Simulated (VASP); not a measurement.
Crystal: LaS.

```
CELL_PARAMETERS angstrom
0.00000 2.94156 2.94156
2.94156 0.00000 2.94156
2.94156 2.94156 0.00000
ATOMIC_POSITIONS crystal
La 0.00000 0.00000 0.00000
S 0.50000 0.50000 0.50000
```

| Item | Value |
| --- | --- |
| Program | VASP 6.6.1 |
| Task | relaxation of cell and atoms |
| Functional | PBEsol |
| Potentials or basis | VASP PAW PBE potentials, release 64 (La, S) |
| Cutoff | 600 eV |
| k mesh | 12 × 12 × 12 |
| Occupations | gaussian, width 0.1 eV |
| Spin | no spin polarisation |

At the start: pressure -3.3 GPa; volume 25.45 Å³/atom.

Task: How do energy, volume and symmetry change on relaxing?

Result: Over 3 steps the energy falls by 11.0 meV/atom and the volume is 24.44 Å³/atom (-4.0 %); space group Fm-3m (No. 225, to 0.05 Å).

The path:
| step | energy change (eV) | largest force (eV/Å) | pressure (GPa) | volume (Å³) |
| --- | --- | --- | --- | --- |
| 1 | 0.0000 | 0.0000 | -3.34 | 50.91 |
| 2 | -0.0026 | 0.0000 | 3.63 | 47.09 |
| 3 | -0.0221 | 0.0000 | -0.02 | 48.88 |

Final structure:
```
La S
1.0
     0.00000    2.90204    2.90204
     2.90204    0.00000    2.90204
     2.90204    2.90204    0.00000
La S
1 1
Direct
  0.00000 0.00000 0.00000
  0.50000 0.50000 0.50000
```

Caveat: the PAW data sets were made with another functional, which shifts forces and pressure a little.

Cost: the PBEsol cell relaxation behind this (2 atoms in its input) took 8 min (wall time) on one MPI rank of Intel Xeon Platinum 8488C (Sapphire Rapids). Command: `mpirun -np 1 vasp_std > vasp.out`. The host was shared, so the time is rough.
